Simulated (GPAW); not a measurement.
# V (Im-3m) in GPAW: notebook

Runs on V. Level: LDA. Tasks: relaxation of cell and atoms.

All numbers are computed with GPAW 26.7.0; they aren't measurements. Logs are shortened: lines on timing, memory, paths and dates and some standing lists are left out, and cuts for length are marked. The log counts tension as positive stress, the text compression.

**1. The crystal as given**

Symmetry: Im-3m, No. 229, cubic system. The conventional cell has a = 3.029 Å, b = 3.029 Å, c = 3.029 Å, α = 90.00°, β = 90.00°, γ = 90.00°. V (site symmetry m-3m) is surrounded by 8 V at 2.62 Å.

**2. Relaxation of cell and atoms, LDA, collinear spin, ferromagnetic start**

Contents of run.py:

```python
from ase.filters import FrechetCellFilter
from ase.io import read, write
from ase.optimize import BFGS
from gpaw import GPAW, PW

atoms = read('V.xyz')
atoms.set_initial_magnetic_moments([2.0])

calc = GPAW(mode=PW(600),
            xc='LDA',
            kpts={'size': (12, 12, 12), 'gamma': True},
            occupations={'name': 'fermi-dirac', 'width': 0.05},
            nbands=15,
            convergence={'density': 1e-05, 'forces': 0.0001},
            maxiter=150,
            txt='gpaw.txt')
atoms.calc = calc
opt = BFGS(FrechetCellFilter(atoms), trajectory='relax.traj', logfile='-')
done = opt.run(fmax=0.02, steps=60)
calc.write('gs.gpw')
write('result.traj', atoms)
print('Converged:', done)
print('Cell:', atoms.cell.cellpar().round(4))
print('Volume:', round(atoms.get_volume(), 4))
print(atoms.get_scaled_positions().round(5))
```

Contents of V.xyz:

```xyz
1
Lattice="-1.5143500000 1.5143500000 1.5143500000 1.5143500000 -1.5143500000 1.5143500000 1.5143500000 1.5143500000 -1.5143500000" Properties=species:S:1:pos:R:3 pbc="T T T"
V      0.0000000000      0.0000000000      0.0000000000
```

Potentials or basis: the program's PAW data sets (release 1.2.1) made for this functional, pw.

Command:

```bash
> OMP_NUM_THREADS=1 python run.py
```

gpaw.txt:

```text
__  _  _
 | _ |_)|_||  |
 |__||  | ||/\| - 26.7.0

Input parameters:
  mode=PW(ecut=600.0),
  convergence={'density': 1e-05, 'forces': 0.0001},
  kpts=MonkhorstPack(size=(12, 12, 12), gamma=True),
  maxiter=150,
  nbands=15,
  occupations=Occupations(name='fermi-dirac', width=0.05),
  xc=XC(name='LDA')

Diagonalizing LCAO Hamiltonian
Converting LCAO to pw mode

       V

Atoms  # Å, Bohr magnetons
|   | symbol |        x |        y |        z |    initial magnetic moments |
|---|--------|----------|----------|----------|-----------------------------|
| 0 |      V | 0.000000 | 0.000000 | 0.000000 | ( 0.0000,  0.0000,  2.0000) |

Unit cell  # Å
| periodic |         x |         y |         z |  lengths |     angles |
|----------|-----------|-----------|-----------|----------|------------|
|      yes | -1.514350 |  1.514350 |  1.514350 | 2.622931 | 109.471221 |
|      yes |  1.514350 | -1.514350 |  1.514350 | 2.622931 | 109.471221 |
|      yes |  1.514350 |  1.514350 | -1.514350 | 2.622931 | 109.471221 |

Number of symmetries: 48
Symmetry operations  # r_c * U_cc + t_c -> r_c
|    | kind |            matrix            |
|----|------|------------------------------|
|  0 |  σ   |  1, 1, 1,  0, 0,-1,  0,-1, 0 |
|  1 |  C4  |  1, 1, 1,  0, 0,-1, -1, 0, 0 |
|  2 |  C2  |  1, 1, 1,  0,-1, 0,  0, 0,-1 |
|  3 |  S6  |  1, 1, 1,  0,-1, 0, -1, 0, 0 |
|  4 |  S6  |  1, 1, 1, -1, 0, 0,  0, 0,-1 |
|  5 |  C4  |  1, 1, 1, -1, 0, 0,  0,-1, 0 |
|  6 |  E   |  1, 0, 0,  0, 1, 0,  0, 0, 1 |
|  7 |  σ   |  1, 0, 0,  0, 1, 0, -1,-1,-1 |
|  8 |  σ   |  1, 0, 0,  0, 0, 1,  0, 1, 0 |
[... 197 lines left out ...]
|          3 |       -28.026 |     1.000 |       -28.026 |     1.000 |
|          4 |         2.349 |     1.000 |         2.349 |     1.000 |
|          5 |         9.179 |     0.000 |         9.179 |     0.000 |
|          6 |         9.179 |     0.000 |         9.179 |     0.000 |
|          7 |         9.179 |     0.000 |         9.179 |     0.000 |
|          8 |        11.081 |     0.000 |        11.081 |     0.000 |
|          9 |        11.081 |     0.000 |        11.081 |     0.000 |
|         10 |        29.341 |     0.000 |        29.341 |     0.000 |
|         11 |        29.341 |     0.000 |        29.341 |     0.000 |
|         12 |        29.341 |     0.000 |        29.341 |     0.000 |
|        ... |               |           |               |           |
|         14 |        35.709 |     0.000 |        35.709 |     0.000 |

No gap
No difference between direct/indirect transitions

Stress tensor  # eV/Ang^3
|        x |        y |        z |
|----------|----------|----------|
| 0.106714 | 0.000000 | 0.000000 |
| 0.000000 | 0.106714 | 0.000000 |
| 0.000000 | 0.000000 | 0.106714 |

Forces  # eV/Ang
|       x |       y |        z |
|---------|---------|----------|
| 0.00000 | 0.00000 | -0.00000 |  # V    0

Interpolating wave functions to new cell

       V

Atoms  # Å, Bohr magnetons
|   | symbol |        x |        y |         z |    initial magnetic moments |
|---|--------|----------|----------|-----------|-----------------------------|
| 0 |      V | 0.000000 | 0.000000 | -0.000000 | ( 0.0000,  0.0000, -0.0000) |
[... 230 lines left out ...]
Stress tensor  # eV/Ang^3
|         x |         y |         z |
|-----------|-----------|-----------|
|  0.044646 | -0.000000 |  0.000000 |
| -0.000000 |  0.044646 | -0.000000 |
|  0.000000 | -0.000000 |  0.044646 |

Forces  # eV/Ang
|        x |        y |       z |
|----------|----------|---------|
| -0.00000 | -0.00000 | 0.00000 |  # V    0

Interpolating wave functions to new cell

       V

Atoms  # Å, Bohr magnetons
|   | symbol |        x |        y |         z |    initial magnetic moments |
|---|--------|----------|----------|-----------|-----------------------------|
| 0 |      V | 0.000000 | 0.000000 | -0.000000 | ( 0.0000,  0.0000, -0.0000) |
[... 230 lines left out ...]
Stress tensor  # eV/Ang^3
|         x |         y |         z |
|-----------|-----------|-----------|
| -0.004030 |  0.000000 |  0.000000 |
|  0.000000 | -0.004030 |  0.000000 |
|  0.000000 |  0.000000 | -0.004030 |

Forces  # eV/Ang
|       x |       y |        z |
|---------|---------|----------|
| 0.00000 | 0.00000 | -0.00000 |  # V    0

Interpolating wave functions to new cell

       V

Atoms  # Å, Bohr magnetons
|   | symbol |        x |        y |         z |    initial magnetic moments |
|---|--------|----------|----------|-----------|-----------------------------|
| 0 |      V | 0.000000 | 0.000000 | -0.000000 | ( 0.0000,  0.0000, -0.0000) |
[... 228 lines left out ...]
Stress tensor  # eV/Ang^3
|         x |         y |         z |
|-----------|-----------|-----------|
|  0.000128 | -0.000000 |  0.000000 |
| -0.000000 |  0.000128 | -0.000000 |
|  0.000000 | -0.000000 |  0.000128 |

Forces  # eV/Ang
|       x |        y |       z |
|---------|----------|---------|
| 0.00000 | -0.00000 | 0.00000 |  # V    0

# Writing to gs.gpw (mode='')
```

stdout:

```text
Step          Energy          fmax
BFGS:    0       -9.478757        1.482377
BFGS:    1       -9.544645        0.582014
BFGS:    2       -9.555596        0.050419
BFGS:    3       -9.555682        0.001603
Converged: True
Cell: [  2.5358   2.5358   2.5358 109.4712 109.4712 109.4712]
Volume: 12.5526
[[0. 0. 0.]]
```

Wall time 53 s (1 thread of Arm Neoverse V2, shared host); peak memory 0.18 GiB.

Results:

| Item | Value |
| --- | --- |
| Free energy | -9.5557 eV |
| Relaxed volume | 12.55 Å³/atom |
| Relaxed cell | a = 2.536 Å, b = 2.536 Å, c = 2.536 Å, α = 109.47°, β = 109.47°, γ = 109.47° |
| Space group after relaxing (to 0.05 Å) | Im-3m (No. 229) |
| Energy gained by relaxing | 77.9 meV/atom |
| Ionic steps | 4 |
| Pressure after relaxing | 0.0 GPa |
| Band gap on the k mesh | none (metal or under the smearing width) |
| Net moment | 0.00 μB per cell |

Step by step:
```csv
step,energy change (eV),largest force (eV/Å),pressure (GPa),volume (Å³)
1,0.0000,0.0000,-17.10,13.89
2,-0.0662,0.0000,-7.15,13.04
3,-0.0779,0.0000,0.65,12.51
4,-0.0779,0.0000,-0.02,12.55
```

Final structure:
```
CELL_PARAMETERS angstrom
-1.46406 1.46406 1.46406
1.46406 -1.46406 1.46406
1.46406 1.46406 -1.46406
ATOMIC_POSITIONS crystal
V 0.00000 0.00000 0.00000
```

Caveat: each step starts from the last one's moments, so a moment once lost doesn't come back; the real-space grid changes only in steps as the cell moves. LDA usually gives volumes a few per cent too small.

**3. Relaxation of cell and atoms, LDA, collinear spin, ferromagnetic start, target pressure 2 GPa, at which the enthalpy is minimised**

run.py: that of step 2 with these lines changed.

```diff
@@ -3,2 +3,3 @@
 from ase.optimize import BFGS
+from ase.units import GPa
 from gpaw import GPAW, PW
@@ -17,3 +18,3 @@
 atoms.calc = calc
-opt = BFGS(FrechetCellFilter(atoms), trajectory='relax.traj', logfile='-')
+opt = BFGS(FrechetCellFilter(atoms, scalar_pressure=2 * GPa), trajectory='relax.traj', logfile='-')
 done = opt.run(fmax=0.02, steps=60)
```

V.xyz is that of step 2.

Potentials or basis: the program's PAW data sets (release 1.2.1) made for this functional, pw.

Command:

```bash
> OMP_NUM_THREADS=1 python run.py
```

Wall time 54 s (1 thread of Arm Neoverse V2, shared host); peak memory 0.18 GiB.

Results (log left out):

```
Free energy                                            : -9.5549 eV
Relaxed volume                                         : 12.43 Å³/atom
Relaxed cell                                           : a = 2.528 Å, b = 2.528 Å, c = 2.528 Å, α = 109.47°, β = 109.47°, γ = 109.47°
Space group after relaxing (to 0.05 Å)                 : Im-3m (No. 229)
Energy change on relaxing (the enthalpy is what falls) : -77.4 meV/atom
Ionic steps                                            : 4
Pressure after relaxing                                : 2.0 GPa
Band gap on the k mesh                                 : none (metal or under the smearing width)
Net moment                                             : 0.00 μB per cell
```

Step by step:
```tsv
step	energy change (eV)	largest force (eV/Å)	pressure (GPa)	volume (Å³)
1	0.0000	0.0000	-17.10	13.89
2	-0.0702	0.0000	-5.83	12.94
3	-0.0768	0.0000	2.77	12.38
4	-0.0774	0.0000	1.97	12.43
```

Final structure:
```yaml
crystal:
  lattice:
    - [-1.45934, 1.45934, 1.45934]
    - [1.45934, -1.45934, 1.45934]
    - [1.45934, 1.45934, -1.45934]
  atoms:
    - { symbol: V, position: [0.00000, 0.00000, 0.00000] }
```

Levels at points of the mesh, in eV from the Fermi level:
Spin up:
```tsv
k point	band 4	band 5	band 6	band 7	band 8	band 9
(0.00, 0.00, 0.00)	-36.50	-6.67	0.41	0.41	0.41	2.60
(0.50, 0.50, 0.00)	-36.51	-3.41	-1.29	2.02	2.64	3.02
(0.50, 0.50, 0.50)	-37.29	-3.36	-3.36	4.16	4.16	4.16
```
Spin down:
| k point | band 2 | band 3 | band 4 | band 5 | band 6 | band 7 | band 8 | band 9 | band 10 | band 11 |
| --- | --- | --- | --- | --- | --- | --- | --- | --- | --- | --- |
| (0.00, 0.00, 0.00) | -36.50 | -36.50 | -36.50 | -6.67 | 0.41 | 0.41 | 0.41 | 2.60 | 2.60 | 21.47 |
| (0.50, 0.50, 0.00) | -37.67 | -36.86 | -36.51 | -3.41 | -1.29 | 2.02 | 2.64 | 3.02 | 4.62 | 11.30 |
| (0.50, 0.50, 0.50) | -37.29 | -37.29 | -37.29 | -3.36 | -3.36 | 4.16 | 4.16 | 4.16 | 11.00 | 11.00 |

Caveat: each step starts from the last one's moments, so a moment once lost doesn't come back; the real-space grid changes only in steps as the cell moves.
